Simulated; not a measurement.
The system is TlBr.

```
Tl Br
1.0
     0.00000    3.34204    3.34204
     3.34204    0.00000    3.34204
     3.34204    3.34204    0.00000
Tl Br
1 1
Cartesian
  0.0000 0.0000 0.0000
  3.3420 3.3420 3.3420
```

The cell comes from a database or a generator and needn't be the stable form of this composition.

- Program: an electronic-structure code
- Task: single point
- Functional: PBE
- Potentials or basis: built-in PAW
- Cutoff: 420 eV (not typed: the program's choice for these potentials)
- k mesh: 7 × 7 × 7
- Occupations: fermi-dirac, width 0.05 eV
- Spin: no spin polarisation

On this cell: pressure 0.7 GPa; largest force zero by symmetry; band gap on the k mesh 2.43 eV, direct.

The same run follows on a disturbed copy (atoms moved at random, drawn with an rms of 0.05 Å):

```
Tl Br
1.0
     0.00000    3.34204    3.34204
     3.34204    0.00000    3.34204
     3.34204    3.34204    0.00000
Tl Br
1 1
Direct
  0.00251 0.00106 0.99407
  0.48750 0.50666 0.49546
```

Problem. What does the disturbed cell give?

Solution. The energy moves by +0.6 meV/atom; pressure 0.7 GPa; largest force 0.038 eV/Å; band gap on the k mesh 2.43 eV, direct.

Forces in eV/Å, atoms in the order of the input:
```
Tl   0.015 -0.029 -0.020
Br  -0.015  0.029  0.020
```

Caveats: odd divisions of the mesh miss points on the zone boundary, where band edges often lie, so the gap on the mesh can be too wide; spin-orbit coupling is left out, which as a rule narrows the gap of such compounds by several tenths of an eV.

A k mesh can miss the band edges.

Timing: of two timed runs behind this (PBE single point; inputs of 2 atoms), the shorter needed 0.9 s of wall time and the longer 9.5 s, on 2 threads of Arm Neoverse V1. Launch command: `dft run input.yaml --threads 2 --pin off --max-ram 5120MiB --backend cpu --events-out ev --progress --plain --runs-dir out`. The hosts were shared, so the times are rough. The program was a development build.
